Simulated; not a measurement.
EuMg2Bi2:

```
Bi Eu Mg
1.0
     4.77160    0.00000    0.00000
    -2.38580    4.13233    0.00000
     0.00000    0.00000    7.83650
Bi Eu Mg
2 1 2
Cartesian
  0.0000 2.7549 5.8780
  2.3858 1.3774 1.9585
  0.0000 0.0000 0.0000
  0.0000 2.7549 2.9183
  2.3858 1.3774 4.9182
```

Base run:

- Program: an electronic-structure code
- Functional: PBEsol
- Potentials or basis: built-in PAW
- Cutoff: 420 eV
- Density cutoff: 1680 eV
- k mesh: 7 × 7 × 4
- Occupations: fermi-dirac, width 0.05 eV
- Spin: collinear spin, ferromagnetic start
- Starting moments: [0.0, 0.0, 7.0, 0.0, 0.0] μB

Its results: band gap on the k mesh none (metal or under the smearing width); pressure -0.5 GPa; net moment 6.99 μB per cell; site moments Bi -0.02; Eu +6.88; Mg -0.00 μB; largest force 0.223 eV/Å.

Question: After a change of settings the same cell gave: band gap on the k mesh 0.20 eV, indirect (least direct gap 0.33 eV); pressure 0.5 GPa; net moment 7.00 μB per cell; site moments Bi -0.02; Eu +6.95; Mg -0.01 μB; largest force 0.035 eV/Å. Which change was it?
A. functional from PBEsol to LDA; k mesh from 7 × 7 × 4 to 5 × 5 × 3
B. functional from PBEsol to r2SCAN; cutoff from 420 eV to 500 eV; density cutoff from 1680 eV to 2000 eV
C. functional from PBEsol to LDA
D. functional from PBEsol to BLYP

Answer: B.

r2SCAN gives the wider gap, since meta-GGAs in the generalised Kohn-Sham scheme recover part of the derivative discontinuity.

Caveats: without U or exact exchange the f levels are misplaced, which can shift volumes; the PAW data sets come from PBE, with cores solved anew for the run's functional, which leaves a small shift of forces and pressure; spin-orbit coupling is left out, which moves the levels of the heavy elements (some runs); the magnetic or orbital state may not be the lowest (some runs); the k mesh misses the band edges, so the gap on the mesh is wider than the one along the path (some runs); spin-orbit coupling is left out, which as a rule narrows the gap of such compounds by several tenths of an eV (some runs).

Not every run made on this cell is shown here.

Timing: 6 timed runs behind this (inputs of 5 atoms) took 22 to 48 s of wall time each (median 37 s), on 2 threads of various Arm Neoverse and Intel Xeon processors. Of these: PBEsol single point, 22 s; BLYP band structure, 32 s; LDA band structure (2 runs), 28 to 45 s each; r2SCAN band structure, 48 s. Launch command: `dft run input.yaml --threads 2 --pin off --max-ram 5632MiB --backend cpu --events-out ev --progress --plain --runs-dir out`. Each time covers all that its run computed. The hosts were shared with other jobs. The program was a development build.
